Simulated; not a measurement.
Level of theory: DFT, PBE, scalar-relativistic, no spin polarisation; plane waves to 420 eV with PAW datasets, 6×4×6 k-mesh, Gaussian smearing of 0.05 eV; PAW files: the program's generated set soft_2.

A compound XP5 has these computed properties.

```json
{
  "Space group": "P2_1/m (No. 11)",
  "Conventional cell": "a = 4.933 Å, b = 9.719 Å, c = 5.616 Å, α = 90.00°, β = 105.47°, γ = 90.00°",
  "Volume": "21.63 Å³/atom",
  "Band gap": "zero (semimetal)",
  "Density of states at the Fermi level": "about 0.05 states/(eV·atom) (so small a value isn't resolved on this mesh)",
  "f electrons (orthogonalised atomic orbitals)": "X 0.23",
  "Formation energy from the elements (0 K, uncorrected)": "-0.60 eV/atom"
}
```

Sites: X on 2e, P on 2e, P on 4f, P on 4f.

Problem. Which element is X?
A. Ce
B. La
C. Cs
D. Ba

Solution. B. X is La, so the compound is LaP5.

The chain of runs began from a cell as deposited in COD, expanded in volume.

These numbers lack spin–orbit coupling.

Wall-clock times with 12 atoms in the input, where recorded: PBE single point, 68 s; PBE fixed-volume relaxation (7 runs), 99 s to 2.9 min each. They ran on 4 threads of Intel Xeon Platinum 8259CL (Skylake/Cascade Lake). This isn't a like-for-like benchmark. The hosts were shared with other jobs. The program was a development build.
